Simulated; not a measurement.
Settings and field gradients in SrPd₃O₄

Cell: a Materials Project structure (computed, not necessarily an observed phase), taken as it stands.

Space group Pm-3n (No. 223); a = 5.8497 Å.

```csv
site,Wyckoff,site symmetry,x,y,z
Sr,2a,m-3.,0.5000,0.5000,0.5000
Pd,6c,-4m.2,0.7500,0.0000,0.5000
O,8e,.32,0.7500,0.2500,0.2500
```

One atom of each set is listed.

Reference run. The numbers come from a DFT calculation (PBE, plane waves and PAW, scalar-relativistic, 420 eV cutoff, Γ-centred 6×6×6 k-points, Fermi–Dirac smearing 0.05 eV).

It gives V_zz (10²¹ V/m²) O -14.17 (η 0.00), Pd -8.40 (η 0.00), among others. Each of these runs changes the input as listed (caps on SCF iterations aside):

A. kpoints.mp_grid.shift: not typed → [0.5, 0.5, 0.5]
B. scf.initial_density.chi_scale: not typed → 0.0; basis.ecutwfc: not typed → 300 eV; kpoints.mp_grid.grid: [6, 6, 6] → [9, 9, 9]

**Question.** How does each run end, and how far do the gradients move?

**Answer.** 

| run | O V_zz (η) | Pd V_zz (η) | largest change of a gradient tensor, all atoms | note |
| --- | --- | --- | --- | --- |
| A | -14.16 (0.00) | -8.49 (0.00) | 0.09 | converged |
| B | -13.64 (0.00) | -8.32 (0.00) | 0.52 | converged; cutoff below the recommended one |

Run B moves them most, on O (V_zz from -14.17 to -13.64).

Run B changes basis.ecutwfc, kpoints.mp_grid.grid together, so the table can't tell their shares apart.

On the reference run: With no gap above 0.1 eV, as in a metal, the gradients can converge slowly in k. Without spin–orbit coupling (the program notes it for Pd) the gradients can shift by some per cent, and by up to a factor of two, as the program warns. With these PAW files V_zz is typically within 2 to 3 % of all-electron values, but misses above 10 % occur on Pd. Semilocal functionals make gaps too small and can close them, so the real compound need not be a metal.

Time and hardware: 3 timed runs behind this (inputs of 16 atoms) needed 11 to 27 s of wall time each, on one thread of Intel Xeon 6975P-C (Granite Rapids). Launch command: `dft run input.yaml --threads 1 --pin off --max-ram 2560MiB --backend cpu --events-out ev --progress --plain --runs-dir out`. The hosts were shared, and the program was a development build.
